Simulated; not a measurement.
## Run on SmPd3 (Pm-3m) — spin–orbit coupling, moments along [001]

The calculation used DFT, PBE, PAW with the program's default frozen-core files, fully relativistic files with spin-orbit coupling.

Command: `dft run input.yaml --threads 2 --pin off --max-ram 6144MiB --backend cpu --events-out ev --progress --plain --runs-dir out`

```yaml
crystal:
  lattice:
    - [4.101, 0.0, 0.0]
    - [0.0, 4.101, 0.0]
    - [0.0, 0.0, 4.101]
  atoms:
    - { symbol: Sm, position: [0.0, 0.0, 0.0], spin: 5.3, spin_axis: [0.0, 0.0, 1.0] }
    - { symbol: Pd, position: [0.0, 0.5, 0.5] }
    - { symbol: Pd, position: [0.5, 0.0, 0.5] }
    - { symbol: Pd, position: [0.5, 0.5, 0.0] }
magnetization:
  noncollinear: true
  spin_orbit: true
kpoints:
  mp_grid: { grid: [6, 6, 6] }
scf:
  occupations: { method: fermi_dirac, width: 0.1 }
  convergence: { dr2_threshold: 1.0e-09 }
  max_iter: 120
hamiltonian:
  xc: pbe
  pseudopotentials: { kind: paw_fr }
output:
  eigenvalues: false
  hubbard: { sites: [{ species: Sm, l: f }, { species: Pd, l: d }] }
```

The program prints:

```
settings of this run that can trade accuracy for cost: output.eigenvalues: false. Do not mix this run's numbers with those of runs without the same settings; the input reference describes each key
Sm: projections on atomic orbitals take those of the free atom [Kr 4d10] 4f6 5s2 5p6 5d0 6s2, of charge +0.00 (hamiltonian.pseudopotentials.projection_atoms); the dataset's partial waves leave at most 1.0e-3 of an orbital's norm unspanned inside its sphere
band count auto-derived: 86 (N_el = 70.0; filled up to band 70; 84 by the electrons, moments and atoms)
Engine: dft
Pseudopotentials: kind: paw_fr
Pseudopotential: Sm, paw_fr, valence charge 16, recommended cutoff 420 eV (normal), Sm.paw#standard-fr
Pseudopotential: Pd, paw_fr, valence charge 18, recommended cutoff 420 eV (normal), Pd.paw#standard-fr
Functional definition: PBE
  parameter kappa = 0.804
  parameter beta = 0.06672455060314922
  exchange = pbe_x(kappa = kappa, mu = beta*pi^2/3)
  correlation = pbe_c(beta = beta)
Crystal: 4 atoms, lattice volume = 68.971 Å³
Basis set: ecut = 420 eV, 1357 PW (Γ)
Bands: 86, of which v1, the nominal top of the filled ones, is band 70 counted from 1 (69 counted from 0)
Symmetry: 8 space group operations + 8 with time reversal
Magnetic group: BNS 123.345 (UNI 1005), of the structure as read, at distance tolerance 4.1e-5 Å
k-points: 40 of 216 (time reversal used)
Projection manifold: j_resolved (fully-relativistic pseudo-atomic orbitals)
Non-local potential: Sm, projectors of the file, l = 0: 3, l = 1: 4, l = 2: 4, l = 3: 6
Non-local potential: Pd, projectors of the file, l = 0: 2, l = 1: 4, l = 2: 4, l = 3: 2
PAW form: soft (Blöchl's): semilocal exchange-correlation on the pseudo side does not see the compensation charge
PAW one-centre angular grid: Sm, 590 points (default); XC on 64 Gauss nodes
PAW one-centre angular grid: Pd, 590 points (default); XC on 64 Gauss nodes
Initial density: superposition of atomic densities (chi_scale 0.1, normalization cell, long waves kept (reshape's long-wave potential 0.00 eV rms))
Starting moments: Σ|m| = 5.3 μB on 1 of 4 sites
Initial wavefunctions: pseudopotential atomic-orbital guess
Functional: x = pbe(κ = 0.804, μ = 0.2195149727645171), c = pbe(β = 0.06672455060314922)
SCF iter   1: F=—  HF=-29234.083845 eV  |F-HF|=—  |Δ(HF+E_count)|=         —  Δρ=3.49e-1  dr2=1.46e2  dr2_m=1.52e1  ethr=3.10e-3  |M|=5.63e0 ∫|m|=6.76e0 μB  |m|>n=0.0e0 m-floor=0.0e0 τ_xc=0.0e0 mc-row=0.0e0  β_m=0.30  ⟨swp⟩=6.1  Hψ=15664  notcnv=0
Mixer restart at iter 1: flushing history
preconditioner: auto → Kerker (q_TF=auto, 2.735 Å⁻¹)  [metal: Δε(μ)=0.002 eV  Ē_g=7.251 eV  σ=0.100 eV  W_gap=0.01  n_scr=26 (ndim 8)  ℏωp=29.7 eV  f_vac=0.000  D(μ)=6.85/eV (n_scr^D=80)]
spin=Noncollinear: Kerker preconditioning applied to the charge; magnetization (m_x, m_y, m_z) channels mix plain (no charge-response kernel on spin).
SCF iter   2: F=—  HF=-29184.124686 eV  |F-HF|=—  |Δ(HF+E_count)|=    5.00e1  Δρ=2.09e-1  dr2=1.11e1  dr2_m=6.94e0  ethr=3.10e-3  |M|=5.17e0 ∫|m|=6.13e0 μB  |m|>n=0.0e0 m-floor=0.0e0 τ_xc=1.2e-3 mc-row=0.0e0  β_m=0.40  ⟨swp⟩=4.3  Hψ=9490  notcnv=0  defer=8
SCF iter   3: F=—  HF=-29181.780113 eV  |F-HF|=—  |Δ(HF+E_count)|=    2.34e0  Δρ=1.11e-1  dr2=1.38e0  dr2_m=1.94e0  ethr=3.10e-3  |M|=5.37e0 ∫|m|=5.96e0 μB  |m|>n=0.0e0 m-floor=0.0e0 τ_xc=1.1e-3 mc-row=0.0e0  β_m=0.63  ⟨swp⟩=3.3  Hψ=6507  notcnv=0  defer=7
SCF iter   4: F=—  HF=-29180.908937 eV  |F-HF|=—  |Δ(HF+E_count)|=   8.71e-1  Δρ=2.29e-2  dr2=1.56e-1  dr2_m=8.27e-2  ethr=1.98e-3  |M|=5.36e0 ∫|m|=5.75e0 μB  |m|>n=0.0e0 m-floor=0.0e0 τ_xc=7.5e-4 mc-row=0.0e0  β_m=0.54  ⟨swp⟩=6.7  Hψ=9830  notcnv=0  defer=20
SCF iter   5: F=—  HF=-29180.371915 eV  |F-HF|=—  |Δ(HF+E_count)|=   5.37e-1  Δρ=5.12e-3  dr2=4.42e-2  dr2_m=1.19e-3  ethr=2.23e-4  |M|=5.38e0 ∫|m|=5.76e0 μB  |m|>n=0.0e0 m-floor=0.0e0 τ_xc=7.8e-4 mc-row=0.0e0  β_m=0.72  ⟨swp⟩=5.7  Hψ=7185  notcnv=0  defer=80
SCF iter   6: F=—  HF=-29180.410020 eV  |F-HF|=—  |Δ(HF+E_count)|=   3.81e-2  Δρ=2.94e-3  dr2=6.44e-3  dr2_m=4.58e-4  ethr=6.31e-5  |M|=5.36e0 ∫|m|=5.68e0 μB  |m|>n=0.0e0 m-floor=0.0e0 τ_xc=7.0e-4 mc-row=0.0e0  β_m=0.86  ⟨swp⟩=2.5  Hψ=5366  notcnv=0  defer=136
SCF iter   7: F=—  HF=-29180.397636 eV  |F-HF|=—  |Δ(HF+E_count)|=         —  Δρ=5.70e-3  dr2=6.61e-3  dr2_m=5.01e-3  ethr=9.20e-6  |M|=5.29e0 ∫|m|=5.63e0 μB  |m|>n=0.0e0 m-floor=0.0e0 τ_xc=6.6e-4 mc-row=0.0e0  β_m=0.86  ⟨swp⟩=2.4  Hψ=6173  notcnv=0  defer=136
Mixer restart at iter 7: flushing history
iteration 7: the lowest order of the open f orbitals that was found in this iteration's bands is taken; no other order was found there
[...]
Mixer restart at iter 11: flushing history
SCF iter  12: F=—  HF=-29180.391244 eV  |F-HF|=—  |Δ(HF+E_count)|=   1.82e-2  Δρ=2.57e-2  dr2=5.16e-1  dr2_m=9.79e-2  ethr=5.18e-7  |M|=5.46e0 ∫|m|=5.83e0 μB  |m|>n=0.0e0 m-floor=0.0e0 τ_xc=4.3e-3 mc-row=0.0e0  β_m=0.47  ⟨swp⟩=4.0  Hψ=8774  notcnv=0  defer=139  recentre
SCF iter  13: F=—  HF=-29180.372827 eV  |F-HF|=—  |Δ(HF+E_count)|=   1.84e-2  Δρ=2.40e-4  dr2=7.62e-5  dr2_m=4.32e-6  ethr=5.18e-7  |M|=5.24e0 ∫|m|=5.60e0 μB  |m|>n=0.0e0 m-floor=0.0e0 τ_xc=4.2e-3 mc-row=0.0e0  β_m=0.47  ⟨swp⟩=3.6  Hψ=8568  notcnv=0  defer=145
SCF iter  14: F=—  HF=-29180.372828 eV  |F-HF|=—  |Δ(HF+E_count)|=   6.63e-7  Δρ=2.02e-4  dr2=2.00e-5  dr2_m=5.80e-6  ethr=1.09e-7  |M|=5.24e0 ∫|m|=5.60e0 μB  |m|>n=0.0e0 m-floor=0.0e0 τ_xc=4.3e-3 mc-row=0.0e0  β_m=0.74  ⟨swp⟩=1.7  Hψ=3663  notcnv=0  defer=144
SCF iter  15: F=—  HF=-29180.372834 eV  |F-HF|=—  |Δ(HF+E_count)|=   5.77e-6  Δρ=3.13e-4  dr2=6.58e-5  dr2_m=1.44e-5  ethr=2.86e-8  |M|=5.25e0 ∫|m|=5.61e0 μB  |m|>n=0.0e0 m-floor=0.0e0 τ_xc=4.3e-3 mc-row=0.0e0  β_m=0.55  ⟨swp⟩=2.1  Hψ=5939  notcnv=0  defer=144  recentre
SCF iter  16: F=—  HF=-29180.372831 eV  |F-HF|=—  |Δ(HF+E_count)|=   2.58e-6  Δρ=4.51e-5  dr2=1.17e-6  dr2_m=2.49e-7  ethr=2.86e-8  |M|=5.24e0 ∫|m|=5.60e0 μB  |m|>n=0.0e0 m-floor=0.0e0 τ_xc=4.4e-3 mc-row=0.0e0  β_m=0.48  ⟨swp⟩=2.0  Hψ=4268  notcnv=0  defer=144
SCF iter  17: F=—  HF=-29180.372831 eV  |F-HF|=—  |Δ(HF+E_count)|=   3.81e-7  Δρ=8.48e-5  dr2=4.77e-6  dr2_m=1.14e-6  ethr=1.68e-9  |M|=5.24e0 ∫|m|=5.60e0 μB  |m|>n=0.0e0 m-floor=0.0e0 τ_xc=4.4e-3 mc-row=0.0e0  β_m=0.48  ⟨swp⟩=2.1  Hψ=5449  notcnv=0  defer=144
SCF iter  18: F=—  HF=-29180.372831 eV  |F-HF|=—  |Δ(HF+E_count)|=   1.60e-7  Δρ=7.69e-5  dr2=4.64e-6  dr2_m=8.86e-7  ethr=1.68e-9  |M|=5.24e0 ∫|m|=5.60e0 μB  |m|>n=0.0e0 m-floor=0.0e0 τ_xc=4.4e-3 mc-row=0.0e0  β_m=0.61  ⟨swp⟩=1.8  Hψ=3527  notcnv=0  defer=144
SCF iter  19: F=—  HF=-29180.372831 eV  |F-HF|=—  |Δ(HF+E_count)|=   8.26e-8  Δρ=4.98e-6  dr2=9.89e-9  dr2_m=1.00e-9  ethr=1.68e-9  |M|=5.24e0 ∫|m|=5.60e0 μB  |m|>n=0.0e0 m-floor=0.0e0 τ_xc=4.4e-3 mc-row=0.0e0  β_m=0.80  ⟨swp⟩=2.0  Hψ=4215  notcnv=0  defer=144
SCF iter  20: F=—  HF=-29180.372831 eV  |F-HF|=—  |Δ(HF+E_count)|=   3.66e-9  Δρ=7.25e-6  dr2=4.34e-8  dr2_m=8.08e-9  ethr=1.41e-11  |M|=5.24e0 ∫|m|=5.60e0 μB  |m|>n=0.0e0 m-floor=0.0e0 τ_xc=4.4e-3 mc-row=0.0e0  β_m=0.80  ⟨swp⟩=2.0  Hψ=6144  notcnv=0  defer=144
SCF iter  21: F=-29180.372831 eV  HF=-29180.372831 eV  |F-HF|=1.16e-10  |Δ(HF+E_count)|=  7.53e-10  Δρ=5.60e-7  dr2=2.39e-10  dr2_m=4.02e-11  ethr=1.43e-12  |M|=5.24e0 ∫|m|=5.60e0 μB  |m|>n=0.0e0 m-floor=0.0e0 τ_xc=4.4e-3 mc-row=0.0e0  ⟨swp⟩=2.9  Hψ=9843  notcnv=0
SCF 1 converged in 21 iterations: F = -29180.372831 eV  dr2 = 2.39e-10
  greatest PAW one-centre occupation: 0.999 electrons in one spin orbital (limit 2), on the Pd atom at site 3 (counted from 0), in its partial waves of l = 0
SCF converged after 21 iterations
Magnetization: |M| = 5.2433 μB,  M = (+0.0000, +0.0000, +5.2433) μB
Absolute magnetization: 5.6035 μB (∫|m|, with the PAW one-centre terms)
  site 0: m = (+0.0000, +0.0000, +5.2246) μB, |m| = 5.2246 μB  (R = 1.20 Å)
  site 1: m = (+0.0000, +0.0000, -0.0525) μB, |m| = 0.0525 μB  (R = 1.20 Å)
  site 2: m = (+0.0000, -0.0000, -0.0525) μB, |m| = 0.0525 μB  (R = 1.20 Å)
  site 3: m = (+0.0000, -0.0000, -0.0507) μB, |m| = 0.0507 μB  (R = 1.20 Å)
Free energy (F): -29180.372831 eV
Harris-Foulkes:  -29180.372831 eV  (|F-HF|=1.16e-10)
Internal energy: -29180.091011 eV  (E = F + TS)
E sigma→0 (E₀):  -29180.231921 eV
Entropy (-TS):   -0.281820 eV (-70.455 meV/atom)
Fermi energy:    18.476115 eV
--- Per-component energies (eV) ---
  E_band       = -380.883591
  E_kinetic    = 1893.469055
  E_local      = -6852.396354  (includes V_loc(G=0)·N_el)
  E_nonlocal   = 1035.507327
  E_hartree    = 2788.716666
  E_xc         = -689.078283
  E_vxc        = -836.304286  (∫ρ·V_xc dr)
  E_paw        = -17484.037367  (= ΣΔE_a)
  E_vpaw       = -1198.592988  (= ΣTr[D̂ρ^β])
  E_aug_tail   = 0.000533  (compensation charges beyond the density's cutoff)
  E_ewald      = -9872.272587
  E_smearing   = -0.281820  (= −TS)
  E_closure    = 0.000000  (closes the sum)
  Σ components = -29180.372831   (vs F -29180.372831, Δ=0.00e0)
--- Occupation matrices: 4 shells (Löwdin-built; ε = 2.00e-2, provisional) ---
  Sm0 f_4F: site group Oh (m-3m)
  Sm0 f_4F spinor Tr n = 5.5319  λ = 0.014 0.014 0.014 0.020 0.021 0.022 0.022 0.464 0.549 0.579 0.905 0.946 0.980 0.982  [7× xyz 0.14 (T1u 0.43) G3/2u(0.56) | x(x2-3y2) 0.37 (T2u 0.86) G3/2u(0.89) | xz2 0.46 (T2u 0.85) E5/2u(0.61) | z(x2-y2) 0.88 (T2u 0.88) G3/2u(0.60) | xz2 0.37 (T1u 0.86) E1/2u(0.52) | z3 0.99 (T1u 1.00) G3/2u(0.71) | 2× xyz 0.44 (A2u 0.44) E5/2u(0.51)]
  Pd1 d_4D: site group D4h (4/mmm)
  Pd1 d_4D spinor Tr n = 9.3482  λ = 0.918 0.919 0.928 0.929 0.931 0.934 0.939 0.945 0.948 0.957  [10× z2 0.20 (T2g 0.60) E3/2g(0.60)]
  Pd2 d_4D: site group D4h (4/mmm)
  Pd2 d_4D spinor Tr n = 9.3482  λ = 0.918 0.919 0.928 0.929 0.931 0.934 0.939 0.945 0.948 0.957  [10× z2 0.20 (T2g 0.60) E3/2g(0.60)]
  Pd3 d_4D: site group D4h (4/mmm)
  Pd3 d_4D spinor Tr n = 9.3490  λ = 0.920 0.922 0.926 0.930 0.931 0.931 0.939 0.946 0.948 0.957  [10× z2 0.20 (T2g 0.60) E3/2g(0.60)]
  Tr n, λ and their labels are of the run-group-symmetrised matrices; stabiliser: 16 of 96 elements of G0×{1,Θ} (closed), max defect 3.8e-15 at τ = 4.2e-3
settings of this run that can trade accuracy for cost: output.eigenvalues: false. Do not mix this run's numbers with those of runs without the same settings; the input reference describes each key
```

Site moments (μB): Sm1 (0.00, 0.00, 5.22); Pd2 (0.00, 0.00, -0.05); Pd3 (0.00, 0.00, -0.05); Pd4 (0.00, 0.00, -0.05). Cell moment 5.24 μB.

Without U a semilocal functional puts the f levels too near the Fermi level, which can change moments and the order of magnetic states; site and cell moments are spin moments. With open f shells a run can end in a state that isn't the lowest. The state reached may lie above the lowest one, so it isn't offered as the ground state. These are results for the start and cell typed. The real compound can order otherwise, in a larger cell, or not at all, since semilocal functionals at zero temperature often overstate magnetism.

It took 49 s on 2 threads of Intel(R) Xeon(R) 6975P-C (Granite Rapids) (shared host), peak memory 0.86 GiB.
